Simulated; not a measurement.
A plane-wave DFT run (scalar-relativistic PAW potentials unless the input names others): input and command.

```yaml
crystal:
  lattice:
    - [4.198, 0.0, 0.0]
    - [0.0, 4.198, 0.0]
    - [0.0, 0.0, 4.198]
  atoms:
    - { symbol: Tl, position: [0.0, 0.0, 0.0] }
    - { symbol: I, position: [0.5893282515, 0.5, 0.5] }
basis:
  ecutwfc: 420
kpoints:
  mp_grid: { grid: [6, 6, 6] }
hamiltonian:
  xc: pbe
  hubbard: { sites: [{ species: I, l: p, u_eff: -5.0 }] }
scf:
  occupations: { method: gaussian, width: 0.02 }
  max_iter: 100
output:
  forces: true
  eigenvalues: true
  stress: true
```

```bash
dft run input.yaml --threads 1 --pin off --max-ram 1331MiB --backend cpu --events-out ev --progress --plain --runs-dir out
```

Abridged log:
```
Basis set: ecut = 420 eV, 1419 PW (Γ), exchange–correlation on 60×60×60 points (8 copies of the dense FFT grid, shifted against one another)
Bands: 19, of which v1, the nominal top of the filled ones, is band 15 counted from 1 (14 counted from 0)
Symmetry: 8 space group operations
k-points: 40 of 216 (time reversal used)
SCF iter   1: F=—  HF=-18962.372600 eV  |F-HF|=—  |Δ(HF+E_count)|=         —  Δρ=5.82e-2  dr2=7.88e0  ethr=3.10e-3  ⟨swp⟩=6.5  Hψ=4111  notcnv=0
SCF iter   2: F=—  HF=-18960.661121 eV  |F-HF|=—  |Δ(HF+E_count)|=    1.71e0  Δρ=1.99e-2  dr2=8.60e-1  ethr=3.10e-3  ⟨swp⟩=3.0  Hψ=1789  notcnv=0  defer=3
SCF iter   3: F=—  HF=-18960.330118 eV  |F-HF|=—  |Δ(HF+E_count)|=   3.31e-1  Δρ=7.44e-3  dr2=1.26e-1  ethr=2.87e-3  ⟨swp⟩=2.9  Hψ=1320  notcnv=0
SCF iter   4: F=—  HF=-18960.263955 eV  |F-HF|=—  |Δ(HF+E_count)|=   6.62e-2  Δρ=1.83e-3  dr2=3.35e-3  ethr=4.21e-4  ⟨swp⟩=3.0  Hψ=1469  notcnv=0
SCF iter   5: F=—  HF=-18960.263262 eV  |F-HF|=—  |Δ(HF+E_count)|=   6.93e-4  Δρ=5.55e-4  dr2=2.80e-4  ethr=1.12e-5  ⟨swp⟩=2.6  Hψ=1680  notcnv=0
SCF iter   6: F=—  HF=-18960.263309 eV  |F-HF|=—  |Δ(HF+E_count)|=   4.74e-5  Δρ=1.03e-4  dr2=9.57e-6  ethr=9.34e-7  ⟨swp⟩=2.0  Hψ=1159  notcnv=0
SCF iter   7: F=—  HF=-18960.263315 eV  |F-HF|=—  |Δ(HF+E_count)|=   5.84e-6  Δρ=3.63e-5  dr2=1.08e-6  ethr=3.19e-8  ⟨swp⟩=2.0  Hψ=1360  notcnv=0
SCF iter   8: F=-18960.263316 eV  HF=-18960.263316 eV  |F-HF|=1.26e-8  |Δ(HF+E_count)|=   5.36e-7  Δρ=6.66e-6  dr2=3.07e-8  ethr=3.33e-10  ⟨swp⟩=5.7  Hψ=4394  notcnv=0
SCF 1 converged in 8 iterations: F = -18960.263316 eV  dr2 = 3.07e-8
SCF converged after 8 iterations
Free energy (F): -18960.263316 eV
Harris-Foulkes:  -18960.263316 eV  (|F-HF|=1.26e-8)
Internal energy: -18960.263316 eV  (E = F + TS)
E sigma→0 (E₀):  -18960.263316 eV
Fermi energy:    7.615115 eV
--- Forces (eV/Å), atoms counted from 1 ---
  atom   1  Tl     0.06517797     0.00000000     0.00000000
  atom   2  I     -0.06530818     0.00000000     0.00000000
--- Stress (GPa, compression-positive) ---
        0.049288       0.000000       0.000000
        0.000000      -0.290913       0.000000
        0.000000       0.000000      -0.290913
  P = ⅓ Tr σ = -0.1775 GPa (-1.775 kbar)
Occupation matrices written to <dir>
```

What should be changed?

The fault is an enormous or negative U (hamiltonian.hubbard: not typed → {"sites": [{"species": "I", "l": "p", "u_eff": -5.0}]}, the first being the value of the sound run). Setting it back cures it. The run converged all the same, with an energy at zero smearing 993 meV/atom below the reference's (the Hamiltonian itself differs), pressure -0.18 GPa, largest force 0.065 eV/Å, gap on the mesh 0.74 eV, so convergence alone doesn't show that an input is right. A reference run from the same start on usual settings converged with pressure 1.83 GPa, largest force 0.175 eV/Å, gap on the mesh 1.65 eV.

Of two timed runs behind this (inputs of 2 atoms), the shorter took 8.6 s of wall time and the longer 14 s, on one thread (processor not recorded). Among them: PBE single point, 8.6 s. The program was a development build.
